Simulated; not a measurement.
## Electron masses and the choice of a transistor channel

Plane-wave DFT, PBE, scalar-relativistic PAW potentials, cutoff 420 eV, no spin-orbit coupling; no spin polarisation. Relaxed crystals whose conduction band edge is a single valley at Γ; masses by central differences along the Cartesian axes of the standard setting.

| crystal | gap (eV) | gap kind | m_x | m_y | m_z (mₑ) |
| --- | --- | --- | --- | --- | --- |
| ZnSe (P6_3mc) | 1.19 | direct | 0.0974 | 0.0974 | 0.0881 |
| Si₃N₄ (P6_3/m) | 4.25 | indirect | 1.46 | 1.46 | 0.218 |
| AlN (P6_3mc) | 4.03 | direct | 0.296 | 0.296 | 0.282 |
| Ga₂O₃ (C2/m) | 2.01 | indirect | 0.22 | 0.231 | 0.211 |

Problem. Take a film 3 nm thick, normal along z, current along x, at 300 K. Work out the injection velocity, the density-of-states capacitance and the confinement shift.

Solution. For a non-degenerate gas v_T = √(2k_BT/πm_x) = 5.38×10⁶ cm/s ÷ √(m_x/mₑ); one valley with both spins has C_Q = e²√(m_x m_y)/πħ² = 66.9 μF/cm² × √(m_x m_y)/mₑ; hard walls lift the first subband by ħ²π²/(2m_z t²) = 376 meV nm² ÷ (t² m_z/mₑ).
| crystal | v_T (10⁷ cm/s) | C_Q (μF/cm²) | shift (meV) |
| --- | --- | --- | --- |
| ZnSe (P6_3mc) | 1.72 | 6.5 | 474 |
| Si₃N₄ (P6_3/m) | 0.45 | 97.7 | 192 |
| AlN (P6_3mc) | 0.99 | 19.8 | 148 |
| Ga₂O₃ (C2/m) | 1.15 | 15.1 | 198 |

Problem. With a gate oxide of 1 nm equivalent thickness (3.45 μF/cm²), which gives the most current per gate overdrive in the ballistic limit?

Solution. The gate capacitance is the series value C_G = 1/(1/C_ox + 1/C_Q), and the current goes as C_G v_T: ZnSe (P6_3mc) 1.00, Ga₂O₃ (C2/m) 0.83, AlN (P6_3mc) 0.75, Si₃N₄ (P6_3/m) 0.38 (relative). For an isotropic mass C_G v_T peaks where C_Q = C_ox, at about 0.05 mₑ. The lightest mass wins here, since its C_Q of 6.5 μF/cm² costs less than its speed gains. C_Q is the degenerate value and v_T the non-degenerate one; at high drain bias only forward-going states fill, which halves C_Q, while degeneracy raises the velocity, so values within about 10 % of each other aren't ranked. Scattering and the charge centroid are left out, and so are side valleys, which confinement lifts less and can make the lowest. Members with gaps over 3 eV here are hard to dope and contact. Where the shift is over a third of the gap (ZnSe (P6_3mc)) the band isn't parabolic that far up, so the true shift is smaller and the mass larger. Semilocal functionals give gaps too small and so, as a rule, masses too light.

Cost: about 16 core-minutes for the runs cited, on Intel Xeon Platinum 8259CL (Skylake/Cascade Lake), Intel Xeon Processor @ 2.50GHz (Skylake/Cascade Lake), Arm Neoverse V2 and other processors (shared hosts).